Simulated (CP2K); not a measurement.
# ZrO2 (I4_1/amd) in CP2K: further runs

Aim: see how the results for ZrO2 move with the level of theory and the settings. Levels: PBEsol, LDA, r2SCAN, TB-mBJ. Tasks: band structure.

Everything below comes from runs of CP2K 2026.2. Logs are shortened: lines on timing, memory, paths and dates and some standing lists are left out, and cuts for length are marked.

## (1) Starting point

The structure is tetragonal, space group I4_1/amd (No. 141). Conventional cell: a = 4.015 Å, b = 4.015 Å, c = 10.692 Å, α = 90.00°, β = 90.00°, γ = 90.00°. Around Zr (site symmetry -4m2) lie 6 O at 2.07 to 2.16 Å. Around O (site symmetry 2mm) lie 3 Zr at 2.07 to 2.16 Å.

Measurements of this composition are mostly on another form, of space group No. 14.

## (2) Band structure, PBEsol

File zro2_bands.inp:

```
&GLOBAL
  PROJECT zro2_bands
  RUN_TYPE ENERGY_FORCE
  PRINT_LEVEL LOW
&END GLOBAL
&FORCE_EVAL
  METHOD QS
  STRESS_TENSOR ANALYTICAL
  &DFT
    BASIS_SET_FILE_NAME BASIS_MOLOPT_UZH
    POTENTIAL_FILE_NAME POTENTIAL_UZH
    &MGRID
      CUTOFF 600
      REL_CUTOFF 60
      NGRIDS 4
    &END MGRID
    &QS
      METHOD GPW
      EPS_DEFAULT 1.0E-9
    &END QS
    &KPOINTS
      SCHEME MONKHORST-PACK 9 9 9
      GAMMA_CENTERED T
      SYMMETRY T
      SYMMETRY_BACKEND SPGLIB
    &END KPOINTS
    &SCF
      SCF_GUESS ATOMIC
      EPS_SCF 1.0E-6
      MAX_SCF 100
      ADDED_MOS 24
      CHOLESKY OFF
      EPS_EIGVAL 1.0E-7
      &DIAGONALIZATION ON
        ALGORITHM STANDARD
      &END DIAGONALIZATION
      &MIXING ON
        METHOD BROYDEN_MIXING
        ALPHA 0.4
        BETA 1.5
        NBUFFER 8
      &END MIXING
      &SMEAR ON
        METHOD FERMI_DIRAC
        ELECTRONIC_TEMPERATURE [K] 580.226
      &END SMEAR
    &END SCF
    &XC
      &XC_FUNCTIONAL
        &GGA_X_PBE_SOL
        &END GGA_X_PBE_SOL
        &GGA_C_PBE_SOL
        &END GGA_C_PBE_SOL
      &END XC_FUNCTIONAL
    &END XC
    &PRINT
      &KPOINTS ON
      &END KPOINTS
      &MULLIKEN ON
      &END MULLIKEN
      &MO ON
        ENERGIES T
        OCCUPATION_NUMBERS T
        &EACH
          QS_SCF 0
        &END EACH
        ADD_LAST NUMERIC
      &END MO
      &LOWDIN ON
      &END LOWDIN
      &HIRSHFELD ON
        SHAPE_FUNCTION DENSITY
      &END HIRSHFELD
      &BAND_STRUCTURE
        FILE_NAME bands.bs
        ADDED_MOS 2
        &KPOINT_SET
          UNITS B_VECTOR
          NPOINTS 6
          SPECIAL_POINT GAMMA 0.00000000 0.00000000 0.00000000
          SPECIAL_POINT X -0.50000000 0.50000000 0.00000000
          SPECIAL_POINT Y -0.50000000 0.50000000 -0.07051570
          SPECIAL_POINT S -0.28525785 0.28525785 -0.28525785
          SPECIAL_POINT GAMMA 0.00000000 0.00000000 0.00000000
          SPECIAL_POINT Z 0.50000000 0.50000000 -0.50000000
          SPECIAL_POINT S1 0.28525785 0.71474215 -0.71474215
          SPECIAL_POINT N 0.00000000 0.50000000 -0.50000000
          SPECIAL_POINT P -0.25000000 0.75000000 -0.25000000
          SPECIAL_POINT Y1 0.07051570 0.92948430 -0.50000000
          SPECIAL_POINT Z 0.50000000 0.50000000 -0.50000000
        &END KPOINT_SET
        &KPOINT_SET
          UNITS B_VECTOR
          NPOINTS 6
          SPECIAL_POINT X -0.50000000 0.50000000 0.00000000
          SPECIAL_POINT P -0.25000000 0.75000000 -0.25000000
        &END KPOINT_SET
      &END BAND_STRUCTURE
    &END PRINT
  &END DFT
  &SUBSYS
    &CELL
      A 6.0530519566 0.0000000000 0.0000000000
      B 3.3896242724 5.0149661297 0.0000000000
      C -4.7213381145 -2.5074830648 2.8391782399
      PERIODIC XYZ
    &END CELL
    &COORD
      SCALED
      Zr  0.7500000000 0.2500000000 0.5000000000
      Zr  0.0000000000 0.0000000000 0.0000000000
      O   0.5483924700 0.0483924700 0.5000000000
      O   0.9516075300 0.4516075300 0.5000000000
      O   0.2016075300 0.2016075300 0.0000000000
      O   0.7983924700 0.7983924700 0.0000000000
    &END COORD
    &KIND Zr
      BASIS_SET TZVP-MOLOPT-PBE-GTH-q12
      POTENTIAL GTH-PBE-q12
    &END KIND
    &KIND O
      BASIS_SET TZVP-MOLOPT-PBE-GTH-q6
      POTENTIAL GTH-PBE-q6
    &END KIND
    &PRINT
      &ATOMIC_COORDINATES ON
      &END ATOMIC_COORDINATES
      &CELL ON
      &END CELL
    &END PRINT
  &END SUBSYS
  &PRINT
    &FORCES ON
    &END FORCES
    &STRESS_TENSOR ON
    &END STRESS_TENSOR
  &END PRINT
&END FORCE_EVAL
```

Potentials or basis: POTENTIAL_UZH Zr GTH-PBE-q12, O GTH-PBE-q6; TZVP-MOLOPT-PBE-GTH basis.

Started as:

```console
$ OMP_NUM_THREADS=1 mpirun -n 4 cp2k.psmp -i zro2_bands.inp -o zro2_bands.out
```

zro2_bands.out:

```text

 CP2K| version string:                                       CP2K version 2026.2
 CP2K| Input file name                                            zro2_bands.inp

 GLOBAL| Force Environment number                                              1
 GLOBAL| Basis set file name                                    BASIS_MOLOPT_UZH
 GLOBAL| Potential file name                                       POTENTIAL_UZH
 GLOBAL| MM Potential file name                                     MM_POTENTIAL
 GLOBAL| Coordinate file name                                      __STD_INPUT__
 GLOBAL| Method name                                                        CP2K
 GLOBAL| Project name                                                 zro2_bands
 GLOBAL| Run type                                                   ENERGY_FORCE
 GLOBAL| FFT library                                                       FFTW3
 GLOBAL| Diagonalization library                                       ScaLAPACK
 GLOBAL| Cholesky decomposition library                                ScaLAPACK
 GLOBAL| DGEMM library                                                      BLAS
 GLOBAL| Direct generalized diagonalization requested                          F
 GLOBAL| Matrix multiplication library                                 ScaLAPACK
 GLOBAL| Global print level                                                  LOW
 GLOBAL| Total number of message passing processes                             4
 GLOBAL| Number of threads for this process                                    1
 GLOBAL| CPU model name                                                  UNKNOWN

 CELL| Volume [angstrom^3]:                                            86.185670
 CELL| Vector a [angstrom]:       6.053     0.000     0.000   |a| =     6.053052
 CELL| Vector b [angstrom]:       3.390     5.015     0.000   |b| =     6.053052
 CELL| Vector c [angstrom]:      -4.721    -2.507     2.839   |c| =     6.053052
 CELL| Angle (b,c), alpha [degree]:                                   141.259934
 CELL| Angle (a,c), beta  [degree]:                                   141.259934
 CELL| Angle (a,b), gamma [degree]:                                    55.945171
 CELL| Numerically orthorhombic:                                              NO
 CELL| Periodicity                                                           XYZ

 CELL_REF| Volume [angstrom^3]:                                        86.185670
 CELL_REF| Vector a [angstrom     6.053     0.000     0.000   |a| =     6.053052
 CELL_REF| Vector b [angstrom     3.390     5.015     0.000   |b| =     6.053052
 CELL_REF| Vector c [angstrom    -4.721    -2.507     2.839   |c| =     6.053052
 CELL_REF| Angle (b,c), alpha [degree]:                               141.259934
 CELL_REF| Angle (a,c), beta  [degree]:                               141.259934
 CELL_REF| Angle (a,b), gamma [degree]:                                55.945171
 CELL_REF| Numerically orthorhombic:                                          NO
 CELL_REF| Periodicity                                                       XYZ
[... 9 lines left out ...]
 TOTAL NUMBERS AND MAXIMUM NUMBERS

  Total number of            - Atomic kinds:                                   2
                             - Atoms:                                          6
                             - Shell sets:                                     6
                             - Shells:                                        50
                             - Primitive Cartesian functions:                 34
                             - Cartesian basis functions:                    154
                             - Spherical basis functions:                    138

  Maximum angular momentum of- Orbital basis functions:                        3
                             - Local part of the GTH pseudopotential:          2
                             - Non-local part of the GTH pseudopotential:      4

 MODULE QUICKSTEP: ATOMIC COORDINATES IN ANGSTROM

   Atom Kind Element         X             Y             Z       Z(eff)     Mass
      1    1 Zr   40      3.026526      0.000000      1.419589  12.0000  91.2240
      2    1 Zr   40      0.000000      0.000000      0.000000  12.0000  91.2240
      3    2 O     8      1.122811     -1.011055      1.419589   6.0000  15.9994
      4    2 O     8      4.930241      1.011055      1.419589   6.0000  15.9994
      5    2 O     8      1.903715      1.011055      0.000000   6.0000  15.9994
      6    2 O     8      7.538962      4.003911      0.000000   6.0000  15.9994

 SCF PARAMETERS         Density guess:                                    ATOMIC
                        --------------------------------------------------------
                        max_scf:                                             100
[... 7 lines left out ...]
                        --------------------------------------------------------
                        level_shift [a.u.]:                             0.000000
[... 108 lines left out ...]
  Hartree energy:                                             119.38993619891177
  Exchange-correlation energy:                                -25.62032783239575
  Electronic entropic energy:                                  -0.00000000000000
  Fermi energy:                                                 0.25946167286693

  Total energy:                                              -157.56021356543189
  Total energy (extrapolated to T->0):                       -157.56021356543189

 MO| EIGENVALUES AND OCCUPATION NUMBERS FOR K POINT 1
 MO|
 MO|  Index      Eigenvalue [a.u.]        Eigenvalue [eV]             Occupation
 MO|      1              -1.531187             -41.665723               2.000000
 MO|      2              -1.530671             -41.651674               2.000000
 MO|      3              -0.741821             -20.185986               2.000000
 MO|      4              -0.738315             -20.090584               2.000000
 MO|      5              -0.734563             -19.988487               2.000000
 MO|      6              -0.733196             -19.951271               2.000000
[... 755 lines left out ...]
 MO|     47               1.001447              27.250746               0.000000
 MO|     48               1.014504              27.606052               0.000000
 MO| Sum:                                                              48.000000
 MO| E(Fermi):            0.259462 a.u.          7.060311 eV
 MO| Band gap:            0.181273 a.u.          4.932699 eV

 [... the levels of further k-points ...]

 !-----------------------------------------------------------------------------!
                     Mulliken Population Analysis

 #  Atom  Element  Kind  Atomic population                           Net charge
       1     Zr       1          9.682494                              2.317506
       2     Zr       1          9.682485                              2.317515
       3     O        2          7.158755                             -1.158755
       4     O        2          7.158754                             -1.158754
       5     O        2          7.158757                             -1.158757
       6     O        2          7.158755                             -1.158755
 # Total charge                             48.000000                  0.000000

 !-----------------------------------------------------------------------------!

 !-----------------------------------------------------------------------------!
                           Hirshfeld Charges

  #Atom  Element  Kind  Ref Charge     Population                    Net charge
      1       Zr     1      12.000         11.338                         0.662
      2       Zr     1      12.000         11.338                         0.662
      3       O      2       6.000          6.331                        -0.331
      4       O      2       6.000          6.331                        -0.331
      5       O      2       6.000          6.331                        -0.331
      6       O      2       6.000          6.331                        -0.331

  Total Charge                                                            0.000
 !-----------------------------------------------------------------------------!

 LOWDIN POPULATION ANALYSIS

 #  Atom  Element  Kind  Atomic population                           Net charge
       1     Zr       1         12.172552                             -0.172552
       2     Zr       1         12.172552                             -0.172552
       3     O        2          5.898939                              0.101061
       4     O        2          5.928509                              0.071491
       5     O        2          5.898939                              0.101061
       6     O        2          5.928509                              0.071491
 # Total charge                             48.000000                 -0.000000

 KPOINTS| Band Structure Calculation
 KPOINTS| Number of k-point sets                                               2
 KPOINTS| Number of added MOs/bands                                            2
 KPOINTS| Number of k-points in set    1                                      61
 KPOINTS| In units of b-vector [2pi/Bohr]
 KPOINTS| Special point     1       GAMMA     0.000000     0.000000     0.000000
 KPOINTS| Special point     2           X    -0.500000     0.500000     0.000000
 KPOINTS| Special point     3           Y    -0.500000     0.500000    -0.070516
 KPOINTS| Special point     4           S    -0.285258     0.285258    -0.285258
 KPOINTS| Special point     5       GAMMA     0.000000     0.000000     0.000000
 KPOINTS| Special point     6           Z     0.500000     0.500000    -0.500000
 KPOINTS| Special point     7          S1     0.285258     0.714742    -0.714742
 KPOINTS| Special point     8           N     0.000000     0.500000    -0.500000
 KPOINTS| Special point     9           P    -0.250000     0.750000    -0.250000
 KPOINTS| Special point    10          Y1     0.070516     0.929484    -0.500000
 KPOINTS| Special point    11           Z     0.500000     0.500000    -0.500000
 KPOINTS| Number of k-points in set    2                                       7
 KPOINTS| In units of b-vector [2pi/Bohr]
 KPOINTS| Special point     1           X    -0.500000     0.500000     0.000000
 KPOINTS| Special point     2           P    -0.250000     0.750000    -0.250000

 ENERGY| Total FORCE_EVAL ( QS ) energy [hartree]           -157.560213228435828

 FORCES| Atomic forces [hartree/bohr]
 FORCES|   Atom     x               y               z               |f|
 FORCES|      1 -1.17472486E-08  8.91668050E-09  1.86820246E-08   2.38017454E-08
 FORCES|      2  2.11582685E-09 -1.13301698E-08 -1.90742320E-08   2.22862244E-08
 FORCES|      3  1.76297637E-03  9.36411544E-04 -2.40465624E-07   1.99623453E-03
 FORCES|      4 -1.76307202E-03 -9.36220807E-04  2.15890480E-07   1.99622955E-03
 FORCES|      5 -1.80071785E-03 -9.56454775E-04 -4.20287981E-08   2.03896801E-03
 FORCES|      6  1.80082070E-03  9.56270626E-04  6.72772329E-08   2.03897246E-03
 FORCES| Sum    -2.43887911E-09  4.17332090E-09  2.81083346E-10
 FORCES| Total atomic force                                       4.84187428E-09

 STRESS| Analytical stress tensor [bar]
 STRESS|                        x                   y                   z
 STRESS|      x       -1.49578381827E+03  -1.32456801905E+01  -7.41714383412E+00
 STRESS|      y       -1.32456801905E+01  -1.47785209340E+03  -3.93311540555E+00
 STRESS|      z       -7.41714383412E+00  -3.93311540555E+00  -1.47493114975E+03
 STRESS| 1/3 Trace                                            -1.48285568714E+03
 STRESS| Determinant                                          -3.26004255033E+09

 STRESS| Eigenvectors and eigenvalues of the analytical stress tensor [bar]
 STRESS|                        1                   2                   3
 STRESS| Eigenvalues  -1.50514556479E+03  -1.47259837876E+03  -1.47082311788E+03
 STRESS|      x           0.851096042286     -0.235837980795     -0.469058603609
 STRESS|      y           0.451621436450     -0.126711609619      0.883166035424
 STRESS|      z           0.267719265170      0.963496037772      0.001334261802
```

It took 73 s on 4 MPI ranks of Arm Neoverse V2, shared host.

Results:

* Free energy: -4287.4314 eV
* Pressure: -0.1 GPa
* Largest force: 0.105 eV/Å
* Band gap on the k mesh: 3.88 eV, indirect (least direct gap 4.11 eV)
* Band gap along the path: 3.87 eV, indirect (least direct gap 4.10 eV)
* Mulliken charges: Zr +2.32; O -1.16 e
* Hirshfeld charges: Zr +0.66; O -0.33 e

Forces in eV/Å, atoms in the order of the input:
```
Zr   0.000  0.000  0.000
Zr   0.000  0.000  0.000
O    0.091  0.048  0.000
O   -0.091 -0.048  0.000
O   -0.093 -0.049  0.000
O    0.093  0.049  0.000
```

Levels at the corners of the path, in eV from the valence-band top:
```csv
point,band 20,band 21,band 22,band 23,band 24,band 25,band 26,band 27,band 28,band 29
Γ,-0.77,-0.30,-0.30,-0.29,-0.29,3.87,5.01,5.54,6.43,6.43
X,-2.16,-1.38,-1.38,-0.06,-0.06,5.32,5.32,5.55,5.55,7.47
Y,-2.24,-1.25,-1.25,-0.08,-0.08,5.28,5.28,5.56,5.56,7.35
S,-1.48,-0.92,-0.70,-0.58,-0.28,5.29,5.35,5.88,6.06,6.56
Γ,-0.77,-0.30,-0.30,-0.29,-0.29,3.87,5.01,5.54,6.43,6.43
Z,-1.06,-0.62,-0.62,-0.02,-0.02,4.39,4.39,6.35,6.35,6.70
S1,-1.48,-0.92,-0.70,-0.58,-0.28,5.29,5.35,5.88,6.06,6.56
N,-1.41,-1.38,-0.63,-0.56,-0.29,5.33,5.40,5.89,5.99,6.57
P,-2.30,-1.06,-1.06,-0.22,-0.22,5.37,5.37,5.48,5.48,7.48
Y1,-2.24,-1.25,-1.25,-0.08,-0.08,5.28,5.28,5.56,5.56,7.35
Z,-1.06,-0.62,-0.62,-0.02,-0.02,4.39,4.39,6.35,6.35,6.70
X,-2.16,-1.38,-1.38,-0.06,-0.06,5.32,5.32,5.55,5.55,7.47
P,-2.30,-1.06,-1.06,-0.22,-0.22,5.37,5.37,5.48,5.48,7.48
```

Caveat: Mulliken charges move with the basis; the potentials were made for another functional, which shifts forces and pressure; the basis of atomic orbitals isn't converged, which shifts pressures, moduli and gaps.

(Part 1 of 2 ends here.)
